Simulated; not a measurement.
# B2W (P6/mmm): reference runs

Aim: a first look at B2W with PBE, on the cell as given and on a disturbed one.

Everything below comes from runs of the program. Logs are shortened: lines on timing, memory, paths and dates and some standing lists are left out, and cuts for length are marked.

## 1. Starting point

It takes space group P6/mmm (No. 191, hexagonal). Conventional cell: a = 3.020 Å, b = 3.020 Å, c = 3.050 Å, α = 90.00°, β = 90.00°, γ = 120.00°. W (site symmetry 6/mmm) is surrounded by 12 B at 2.32 Å. B (site symmetry -6m2) has 3 B at 1.74 Å as nearest neighbours.

## 2. Single point, PBE

Contents of input.yaml:

```yaml
crystal:
  lattice:
    - [3.02, 0.0, 0.0]
    - [-1.51, 2.6153967194, 0.0]
    - [0.0, 0.0, 3.05]
  atoms:
    - { symbol: W, position: [0.0, 0.0, 0.0] }
    - { symbol: B, position: [0.6666666667, 0.3333333333, 0.5] }
    - { symbol: B, position: [0.3333333333, 0.6666666667, 0.5] }
kpoints:
  mp_grid: { grid: [10, 10, 9] }
scf:
  occupations: { method: fermi_dirac, width: 0.05 }
hamiltonian:
  xc: pbe
  pseudopotentials: { kind: all_electron, lapw: { basis_error: 0.001 } }
output:
  forces: true
  stress: true
  eigenvalues: true
  populations: true
```

Potentials or basis: all-electron LAPW, scalar-relativistic.

The run is started by

```console
$ dft run input.yaml --threads 2 --pin off --max-ram 6144MiB --backend cpu --events-out ev --progress --plain --runs-dir out
```

What it wrote:

```text
Warning: RAYON_NUM_THREADS=2 ignored (pool sized by the plan → 2); use --threads N
W: projections on atomic orbitals take those of the free atom 1s2 2s2 2p6 3s2 3p6 3d10 4s2 4p6 4d10 4f14 5s2 5p6 5d4 6s2, of charge +0.00 (hamiltonian.pseudopotentials.projection_atoms)
B: projections on atomic orbitals take those of the free atom 1s2 2s2 2p1, of charge +0.00 (hamiltonian.pseudopotentials.projection_atoms)
LAPW: plane waves up to 9.077 Å⁻¹, error target 1.0e-3 eV per atom; small_component_spin mean_spin; B in spheres of 0.872 Å, 5 of its electrons in bands, Dirac shells []; W in spheres of 1.325 Å, 44 of its electrons in bands, Dirac shells [] (how accurate: hamiltonian.pseudopotentials.lapw.basis_error, Limitations)
Engine: dft, x86_64-unknown-linux-gnu
Pseudopotentials: kind: all_electron
Pseudopotential: W, LAPW, valence charge 44, lapw/all_electron/scalar/gaussian/W, Koelling and Harmon's equation, gaussian nucleus
Pseudopotential: B, LAPW, valence charge 5, lapw/all_electron/scalar/gaussian/B, Koelling and Harmon's equation, gaussian nucleus
Functional definition: PBE
  parameter kappa = 0.804
  parameter beta = 0.06672455060314922
  exchange = pbe_x(kappa = kappa, mu = beta*pi^2/3)
  correlation = pbe_c(beta = beta)
Crystal: 3 atoms, lattice volume = 24.090 Å³
Basis set: ecut = 313.943845964138 eV, 315 PW (Γ), exchange–correlation at level 2
Bands: 33, of which v1, the nominal top of the filled ones, is band 27 counted from 1 (26 counted from 0)
Symmetry: 24 space group operations
Space group: P6/mmm (ITA 191), of the structure as read, at distance tolerance 2.9e-5 Å
k-points: 70 of 900
Non-local potential: W, projectors of the file, none
Non-local potential: B, projectors of the file, none
Initial density: superposition of atomic densities (chi_scale 0.1, normalization cell, long waves kept (reshape's long-wave potential 0.00 eV rms))
Initial wavefunctions: plane waves of lowest kinetic energy (no species holds an atomic orbital)
Functional: x = pbe(κ = 0.804, μ = 0.2195149727645171), c = pbe(β = 0.06672455060314922)
iter 1 solved again at ethr=7.98e-3 eV; its pass at ethr=1.00e-1 eV (dr2=4.31e0 eV) is discarded
SCF iter   1: F=—  HF=-440556.167510 eV  |F-HF|=—  |Δ(HF+E_count)|=         —  Δρ=1.04e-1  dr2=4.31e0  ethr=7.98e-3  ⟨swp⟩=2.0  Hψ=14734  notcnv=0
preconditioner: auto → none  [metal: Δε(μ)=0.099 eV  Ē_g=26.646 eV  σ=0.050 eV  W_gap=0.41  n_scr=8 (ndim 8)  ℏωp=42.8 eV  f_vac=0.000  D(μ)=0.58/eV (n_scr^D=2)  sad-step TF]
SCF iter   2: F=—  HF=-440554.680946 eV  |F-HF|=—  |Δ(HF+E_count)|=    1.49e0  Δρ=3.46e-2  dr2=4.82e-1  ethr=7.98e-3  ⟨swp⟩=2.9  Hψ=6455  notcnv=0
iter 3 solved again at ethr=1.37e-5 eV; its pass at ethr=8.93e-4 eV (dr2=7.39e-3 eV) is discarded
SCF iter   3: F=—  HF=-440554.524936 eV  |F-HF|=—  |Δ(HF+E_count)|=   1.56e-1  Δρ=8.13e-3  dr2=7.40e-3  ethr=1.37e-5  ⟨swp⟩=2.0  Hψ=12070  notcnv=0
SCF iter   4: F=—  HF=-440554.516606 eV  |F-HF|=—  |Δ(HF+E_count)|=         —  Δρ=3.60e-3  dr2=1.48e-3  ethr=1.37e-5  ⟨swp⟩=2.0  Hψ=6541  notcnv=0
the basis was enlarged: its passes take 120.4 KiB over the memory plan, 2 of 2 planned eigensolver slots
SCF iter   5: F=—  HF=-440554.511950 eV  |F-HF|=—  |Δ(HF+E_count)|=   4.66e-3  Δρ=1.14e-3  dr2=1.26e-4  ethr=2.74e-6  ⟨swp⟩=2.2  Hψ=6558  notcnv=0
SCF iter   6: F=—  HF=-440554.511943 eV  |F-HF|=—  |Δ(HF+E_count)|=   7.12e-6  Δρ=1.48e-4  dr2=2.51e-6  ethr=2.33e-7  ⟨swp⟩=2.0  Hψ=6540  notcnv=0
SCF iter   7: F=—  HF=-440554.511945 eV  |F-HF|=—  |Δ(HF+E_count)|=   2.11e-6  Δρ=3.59e-5  dr2=2.95e-7  ethr=4.65e-9  ⟨swp⟩=3.0  Hψ=6700  notcnv=0
SCF iter   8: F=-440554.511945 eV  HF=-440554.511945 eV  |F-HF|=3.61e-9  |Δ(HF+E_count)|=  8.73e-10  Δρ=3.83e-6  dr2=1.26e-9  ethr=5.46e-10  ⟨swp⟩=3.0  Hψ=6810  notcnv=0
SCF 1 converged in 8 iterations: F = -440554.511945 eV  dr2 = 1.26e-9
SCF converged after 8 iterations
Free energy (F): -440554.511945 eV
Harris-Foulkes:  -440554.511945 eV  (|F-HF|=3.61e-9)
Internal energy: -440554.502477 eV  (E = F + TS)
E sigma→0 (E₀):  -440554.507211 eV
Entropy (-TS):   -0.009468 eV (-3.156 meV/atom)
Fermi energy:    27.389772 eV
--- Per-component energies (eV) ---
  E_band       = -4958.618744
  E_kinetic    = 493244.662482
  E_xc         = -9061.760210
  E_electrostatic = -924737.404749  (all electrons and nuclei)
  E_smearing   = -0.009468  (= −TS)
  E_closure    = 0.000000  (closes the sum)
  E_atoms      = -440529.762747  (free atoms, spherical and without spin; not in F)
  Σ components = -440554.511945   (vs F -440554.511945, Δ=0.00e0)
  Basis errors (estimates in eV, not in F): energy 3.8e-4 per atom: plane waves 3.4e-4 (1.8e-4 summed), levels above the bands 5.0e-61, relativity 2.8e-8, radial functions 4.0e-5, core shells 7.3e-8; eigenvalues (radial functions only) 3.2e-6; not estimated: angular momenta, meshes, grids; target (lapw.basis_error) 1.0e-3; muffin-tin radii B 0.872 Å, W 1.325 Å
--- Forces (eV/Å), atoms counted from 1 ---
  atom   1  W      0.00000000     0.00000000     0.00000000
  atom   2  B     -0.00000000     0.00000000     0.00000000
  atom   3  B      0.00000000    -0.00000000    -0.00000000
  max |Σ_I F_I| component: 9.25e-18 eV/Å
--- Stress (GPa, compression-positive) ---
       32.048777      -0.000000      -0.000000
       -0.000000      32.048777      -0.000000
       -0.000000      -0.000000      48.456037
  P = ⅓ Tr σ = 37.5179 GPa (375.179 kbar)
--- Band table (eV; the first three rows and the last of 70) ---
  k-point 0: bands = ["-391.6561", "-391.6395", "-391.6395", "-206.7096", "-206.7053", "-206.7053", "-206.6922", "-206.6922", "-147.2705", "-147.2528", "-47.7367", "-12.1098", "-11.8517", "-11.8517", "-1.8964", "-1.8950", "-1.8950", "-1.8900", "-1.8900", "-1.8848", "-1.8533", "10.5996", "21.0901", "21.0901", "21.1997", "23.6377", "27.7813", "27.7813", "30.7427", "30.7427", "30.8585", "30.8585", "31.0749"]
  k-point 1: bands = ["-391.6561", "-391.6395", "-391.6395", "-206.7096", "-206.7053", "-206.7053", "-206.6922", "-206.6922", "-147.2705", "-147.2528", "-47.7347", "-12.1620", "-11.8470", "-11.8470", "-1.8982", "-1.8939", "-1.8939", "-1.8905", "-1.8905", "-1.8848", "-1.8533", "10.8560", "20.5959", "21.2666", "21.2666", "24.1083", "26.7584", "26.7584", "30.1374", "30.1374", "31.0266", "32.2677", "32.2677"]
  k-point 2: bands = ["-391.6561", "-391.6395", "-391.6395", "-206.7096", "-206.7053", "-206.7053", "-206.6922", "-206.6922", "-147.2705", "-147.2528", "-47.7296", "-12.2920", "-11.8352", "-11.8352", "-1.9025", "-1.8919", "-1.8919", "-1.8910", "-1.8910", "-1.8848", "-1.8533", "11.5825", "19.2579", "21.7928", "21.7928", "25.2187", "25.3383", "25.3383", "28.6945", "28.6945", "30.9076", "34.8087", "34.8087"]
  k-point 69: bands = ["-391.6561", "-391.6395", "-391.6395", "-206.7096", "-206.7053", "-206.7053", "-206.6922", "-206.6922", "-147.2628", "-147.2605", "-47.6797", "-12.3898", "-12.2670", "-12.1563", "-1.9006", "-1.8940", "-1.8919", "-1.8905", "-1.8875", "-1.8774", "-1.8639", "15.0746", "16.0244", "19.7948", "21.0658", "21.1944", "29.1490", "31.1628", "31.3175", "31.7377", "33.0196", "33.0636", "36.1180"]
--- Löwdin populations: 3 sites ---
  site symbol       q [e]
     0      W     73.2363
     1      B      5.3502
     2      B      5.3502
  spilling = 0.000754 (of n_electrons = 84.000000)
```

populations.tsv:

```text
# site	symbol	l	j	q
# orbitals = lowdin
# n_electrons = 84.000000
# spilling = 0.000754
# projection_atom_W: 1s2 2s2 2p6 3s2 3p6 3d10 4s2 4p6 4d10 4f14 5s2 5p6 5d4 6s2
# projection_atom_B: 1s2 2s2 2p1
0	W	0_1S	-	1.999999
0	W	0_2S	-	1.999960
0	W	0_3S	-	1.999496
0	W	0_4S	-	1.994924
0	W	0_5S	-	1.926129
0	W	0_6S	-	0.341950
0	W	1_2P	-	6.000000
0	W	1_3P	-	5.999998
0	W	1_4P	-	5.999871
0	W	1_5P	-	5.984152
0	W	2_3D	-	10.000000
0	W	2_4D	-	9.999881
0	W	2_5D	-	4.991407
0	W	3_4F	-	13.998567
1	B	0_1S	-	1.985751
1	B	0_2S	-	0.699590
1	B	1_2P	-	2.664840
2	B	0_1S	-	1.985751
2	B	0_2S	-	0.699590
2	B	1_2P	-	2.664840
```

Run time: 20 s. Hardware: 2 threads of Intel Xeon at 2.50GHz (Skylake/Cascade Lake), shared host; peak memory 0.43 GiB.

What came out:

```
Free energy            : -440554.5119 eV
Pressure               : 37.5 GPa
Band gap on the k mesh : none (metal or under the smearing width)
Loewdin charges        : W +0.76; B -0.35 e
```

Levels at points of the mesh, in eV from the Fermi level:
| k point | band 24 | band 25 | band 26 | band 27 | band 28 | band 29 | band 30 | band 31 |
| --- | --- | --- | --- | --- | --- | --- | --- | --- |
| (0.00, 0.00, 0.00) | -6.30 | -6.19 | -3.75 | 0.39 | 0.39 | 3.35 | 3.35 | 3.47 |
| (0.00, -0.50, 0.00) | -6.44 | -6.41 | -5.53 | -0.63 | 1.44 | 1.48 | 2.31 | 5.73 |

Caveat: the pressure on the cell as given is tens of GPa. The run has no spin-orbit coupling, so splittings on W are missing.

## 3. Equation of state, PBE

Potentials or basis: all-electron LAPW, scalar-relativistic.

No new run: the results of the series are fitted here.

What came out:

| Quantity | Value |
| --- | --- |
| Equilibrium volume | 8.82 Å³/atom (rough: see the caveat) |
| Bulk modulus at fixed shape and positions | 330 GPa (rough) |

Energy against volume, from the lowest point:
```tsv
volume (Å³/atom)	energy (meV/atom)
7.548	233.71
7.709	169.26
7.870	116.30
8.030	73.79
8.191	40.80
8.351	16.44
8.512	0.00
```

Caveat: the minimum lies near or beyond the end of the volumes run; the cell was scaled at fixed shape and fractional positions, which overstates the stiffness of a crystal with free parameters, most of all of layers and chains. Spin-orbit coupling is left out, which matters for the levels of W.

## 4. Single point, PBE (atoms moved at random, drawn with an rms of 0.05 Å)

input.yaml, as its differences from that of step 2:

```diff
@@ -6,5 +6,5 @@
   atoms:
-    - { symbol: W, position: [0.0, 0.0, 0.0] }
-    - { symbol: B, position: [0.6666666667, 0.3333333333, 0.5] }
-    - { symbol: B, position: [0.3333333333, 0.6666666667, 0.5] }
+    - { symbol: W, position: [0.000767, 0.002751, -0.005845] }
+    - { symbol: B, position: [0.658018, 0.329038, 0.505652] }
+    - { symbol: B, position: [0.339009, 0.684828, 0.494881] }
 kpoints:
```

Potentials or basis: all-electron LAPW, scalar-relativistic.

The run is started by

```console
$ dft run input.yaml --threads 2 --pin off --max-ram 6144MiB --backend cpu --events-out ev --progress --plain --runs-dir out
```

What it wrote:

```text
Warning: RAYON_NUM_THREADS=2 ignored (pool sized by the plan → 2); use --threads N
W: projections on atomic orbitals take those of the free atom 1s2 2s2 2p6 3s2 3p6 3d10 4s2 4p6 4d10 4f14 5s2 5p6 5d4 6s2, of charge +0.00 (hamiltonian.pseudopotentials.projection_atoms)
B: projections on atomic orbitals take those of the free atom 1s2 2s2 2p1, of charge +0.00 (hamiltonian.pseudopotentials.projection_atoms)
LAPW: plane waves up to 9.364 Å⁻¹, error target 1.0e-3 eV per atom; small_component_spin mean_spin; B in spheres of 0.843 Å, 5 of its electrons in bands, Dirac shells []; W in spheres of 1.293 Å, 44 of its electrons in bands, Dirac shells [] (how accurate: hamiltonian.pseudopotentials.lapw.basis_error, Limitations)
[... 9 set-up lines as earlier in the session ...]
Crystal: 3 atoms, lattice volume = 24.090 Å³
Basis set: ecut = 334.09395204879564 eV, 339 PW (Γ), exchange–correlation at level 2
Bands: 33, of which v1, the nominal top of the filled ones, is band 27 counted from 1 (26 counted from 0)
Symmetry: 1 space group operations
Space group: P1 (ITA 1), of the structure as read, at distance tolerance 2.9e-5 Å
k-points: 452 of 900 (time reversal used)
[... 5 set-up lines as earlier in the session ...]
iter 1 solved again at ethr=8.38e-3 eV; its pass at ethr=1.00e-1 eV (dr2=4.52e0 eV) is discarded
SCF iter   1: F=—  HF=-440556.149374 eV  |F-HF|=—  |Δ(HF+E_count)|=         —  Δρ=1.06e-1  dr2=4.52e0  ethr=8.38e-3  ⟨swp⟩=2.0  Hψ=96019  notcnv=0
preconditioner: auto → none  [metal: Δε(μ)=0.003 eV  Ē_g=26.639 eV  σ=0.050 eV  W_gap=0.02  n_scr=8 (ndim 8)  ℏωp=42.8 eV  f_vac=0.000  D(μ)=0.98/eV (n_scr^D=8)  sad-step TF]
SCF iter   2: F=—  HF=-440554.662822 eV  |F-HF|=—  |Δ(HF+E_count)|=    1.49e0  Δρ=3.76e-2  dr2=5.71e-1  ethr=8.38e-3  ⟨swp⟩=2.3  Hψ=41637  notcnv=0
iter 3 solved again at ethr=1.82e-5 eV; its pass at ethr=1.06e-3 eV (dr2=9.84e-3 eV) is discarded
SCF iter   3: F=—  HF=-440554.489295 eV  |F-HF|=—  |Δ(HF+E_count)|=   1.74e-1  Δρ=8.67e-3  dr2=9.85e-3  ethr=1.82e-5  ⟨swp⟩=2.0  Hψ=78174  notcnv=0
SCF iter   4: F=—  HF=-440554.479011 eV  |F-HF|=—  |Δ(HF+E_count)|=         —  Δρ=3.74e-3  dr2=1.65e-3  ethr=1.82e-5  ⟨swp⟩=2.0  Hψ=42158  notcnv=0
the basis was enlarged: its passes take 135.2 KiB over the memory plan, 2 of 2 planned eigensolver slots
SCF iter   5: F=—  HF=-440554.474272 eV  |F-HF|=—  |Δ(HF+E_count)|=   4.74e-3  Δρ=1.26e-3  dr2=1.71e-4  ethr=3.05e-6  ⟨swp⟩=2.0  Hψ=42193  notcnv=0
SCF iter   6: F=—  HF=-440554.474259 eV  |F-HF|=—  |Δ(HF+E_count)|=   1.33e-5  Δρ=1.58e-4  dr2=4.26e-6  ethr=3.17e-7  ⟨swp⟩=2.0  Hψ=42156  notcnv=0
SCF iter   7: F=—  HF=-440554.474260 eV  |F-HF|=—  |Δ(HF+E_count)|=   1.08e-6  Δρ=3.68e-5  dr2=3.11e-7  ethr=7.88e-9  ⟨swp⟩=3.0  Hψ=43529  notcnv=0
SCF iter   8: F=-440554.474260 eV  HF=-440554.474260 eV  |F-HF|=4.85e-8  |Δ(HF+E_count)|=   1.83e-8  Δρ=1.24e-5  dr2=4.52e-8  ethr=5.75e-10  ⟨swp⟩=3.0  Hψ=43361  notcnv=0
SCF 1 converged in 8 iterations: F = -440554.474260 eV  dr2 = 4.52e-8
SCF converged after 8 iterations
Free energy (F): -440554.474260 eV
Harris-Foulkes:  -440554.474260 eV  (|F-HF|=4.85e-8)
Internal energy: -440554.463549 eV  (E = F + TS)
E sigma→0 (E₀):  -440554.468904 eV
Entropy (-TS):   -0.010711 eV (-3.570 meV/atom)
Fermi energy:    27.381850 eV
--- Per-component energies (eV) ---
  E_band       = -4958.737158
  E_kinetic    = 493244.883247
  E_xc         = -9061.792088
  E_electrostatic = -924737.554708  (all electrons and nuclei)
  E_smearing   = -0.010711  (= −TS)
  E_closure    = 0.000000  (closes the sum)
  E_atoms      = -440529.762747  (free atoms, spherical and without spin; not in F)
  Σ components = -440554.474260   (vs F -440554.474260, Δ=0.00e0)
  Basis errors (estimates in eV, not in F): energy 4.2e-4 per atom: plane waves 3.8e-4 (2.0e-4 summed), levels above the bands 4.8e-59, relativity 2.6e-8, radial functions 3.8e-5, core shells 1.6e-7; eigenvalues (radial functions only) 2.9e-6; not estimated: angular momenta, meshes, grids; target (lapw.basis_error) 1.0e-3; muffin-tin radii B 0.843 Å, W 1.293 Å
--- Forces (eV/Å), atoms counted from 1 ---
  atom   1  W     -0.09734694     0.03704708     0.38243177
  atom   2  B      0.17443075     0.94533643    -0.42174934
  atom   3  B     -0.07707341    -0.98238464     0.03920522
  max |Σ_I F_I| component: 1.12e-4 eV/Å
--- Stress (GPa, compression-positive) ---
       32.908952       0.092298      -0.167030
        0.092298      32.565575      -0.124473
       -0.167030      -0.124473      48.933142
  P = ⅓ Tr σ = 38.1359 GPa (381.359 kbar)
--- Band table (eV; the first three rows and the last of 452) ---
  k-point 0: bands = ["-391.6586", "-391.6453", "-391.6385", "-206.7127", "-206.7107", "-206.7047", "-206.6951", "-206.6938", "-147.2650", "-147.2465", "-47.7398", "-12.1132", "-11.8720", "-11.8391", "-1.9017", "-1.9016", "-1.8939", "-1.8921", "-1.8905", "-1.8872", "-1.8558", "10.5995", "20.8715", "21.1905", "21.2975", "23.6446", "27.7066", "27.8320", "30.3038", "30.5024", "30.8630", "31.1459", "31.5072"]
  k-point 1: bands = ["-391.6586", "-391.6453", "-391.6385", "-206.7127", "-206.7107", "-206.7047", "-206.6951", "-206.6938", "-147.2649", "-147.2465", "-47.7378", "-12.1653", "-11.8672", "-11.8346", "-1.9031", "-1.9005", "-1.8928", "-1.8926", "-1.8912", "-1.8872", "-1.8558", "10.8559", "20.5801", "21.0587", "21.4730", "24.1111", "26.5796", "26.9084", "29.8952", "30.3688", "31.0364", "31.8515", "32.7270"]
  k-point 2: bands = ["-391.6586", "-391.6453", "-391.6385", "-206.7127", "-206.7107", "-206.7047", "-206.6951", "-206.6938", "-147.2649", "-147.2465", "-47.7327", "-12.2953", "-11.8551", "-11.8230", "-1.9069", "-1.8976", "-1.8941", "-1.8931", "-1.8901", "-1.8870", "-1.8558", "11.5823", "19.2503", "21.5761", "21.9996", "25.1114", "25.2173", "25.5454", "28.4778", "28.9303", "30.9128", "34.4246", "34.8329"]
  k-point 451: bands = ["-391.6586", "-391.6453", "-391.6385", "-206.7127", "-206.7107", "-206.7047", "-206.6951", "-206.6938", "-147.2599", "-147.2515", "-47.6866", "-12.4066", "-12.4041", "-11.9461", "-1.9067", "-1.9018", "-1.8959", "-1.8910", "-1.8854", "-1.8738", "-1.8683", "14.2677", "17.7984", "19.2584", "19.6833", "22.1951", "28.9536", "29.4389", "30.8379", "32.4280", "32.9154", "33.4735", "37.2830"]
--- Löwdin populations: 3 sites ---
  site symbol       q [e]
     0      W     73.2361
     1      B      5.3501
     2      B      5.3504
  spilling = 0.000755 (of n_electrons = 84.000000)
```

populations.tsv:

```text
# site	symbol	l	j	q
# orbitals = lowdin
# n_electrons = 84.000000
# spilling = 0.000755
# projection_atom_W: 1s2 2s2 2p6 3s2 3p6 3d10 4s2 4p6 4d10 4f14 5s2 5p6 5d4 6s2
# projection_atom_B: 1s2 2s2 2p1
0	W	0_1S	-	1.999999
0	W	0_2S	-	1.999960
0	W	0_3S	-	1.999495
0	W	0_4S	-	1.994913
0	W	0_5S	-	1.926004
0	W	0_6S	-	0.342226
0	W	1_2P	-	6.000000
0	W	1_3P	-	5.999998
0	W	1_4P	-	5.999867
0	W	1_5P	-	5.983981
0	W	2_3D	-	10.000000
0	W	2_4D	-	9.999881
0	W	2_5D	-	4.991208
0	W	3_4F	-	13.998565
1	B	0_1S	-	1.985646
1	B	0_2S	-	0.699296
1	B	1_2P	-	2.665161
2	B	0_1S	-	1.985652
2	B	0_2S	-	0.699303
2	B	1_2P	-	2.665444
```

Run time: 2.9 min. Hardware: 2 threads of Intel Xeon at 2.50GHz (Skylake/Cascade Lake), shared host; peak memory 1.2 GiB.

What came out:

| Property | Result |
| --- | --- |
| Free energy | -440554.4743 eV |
| Pressure | 38.1 GPa |
| Largest force | 1.050 eV/Å |
| Band gap on the k mesh | none (metal or under the smearing width) |
| Loewdin charges | W +0.76; B -0.35 e |

Forces on the atoms (eV/Å):
```
W   -0.097  0.037  0.382
B    0.174  0.945 -0.422
B   -0.077 -0.982  0.039
```

Levels at points of the mesh, in eV from the Fermi level:
| k point | band 24 | band 25 | band 26 | band 27 | band 28 | band 29 | band 30 | band 31 |
| --- | --- | --- | --- | --- | --- | --- | --- | --- |
| (0.00, 0.00, 0.00) | -6.19 | -6.08 | -3.74 | 0.32 | 0.45 | 2.92 | 3.12 | 3.48 |
| (0.00, -0.50, 0.00) | -6.41 | -6.23 | -5.37 | -0.68 | 1.12 | 1.41 | 2.30 | 5.83 |
| (-0.50, 0.00, 0.00) | -6.58 | -6.41 | -5.60 | -0.61 | 1.46 | 1.73 | 2.33 | 5.67 |
| (-0.50, -0.50, 0.00) | -6.54 | -6.39 | -5.56 | -0.61 | 1.45 | 1.62 | 2.33 | 5.69 |

## 5. Overview

```csv
task,cell,cutoff (eV),gap on the mesh (eV),pressure (GPa)
single point,as given,314,none,37.5
equation of state,as given,-,-,-
single point,"atoms moved at random, drawn with an rms of 0.05 Å",334,none,38.1
```

Alike in all rows: level PBE; potentials or basis all-electron LAPW, scalar-relativistic; no spin polarisation; k mesh 10 × 10 × 9; smearing fermi-dirac 0.05 eV; basis error allowed 0.001 eV/atom.

Caveats: the pressure on the cell as given is tens of GPa (some runs); the minimum lies near or beyond the end of the volumes run (some runs); the cell was scaled at fixed shape and fractional positions, which overstates the stiffness of a crystal with free parameters, most of all of layers and chains (some runs).

Compare energies only between runs with the same functional and basis.
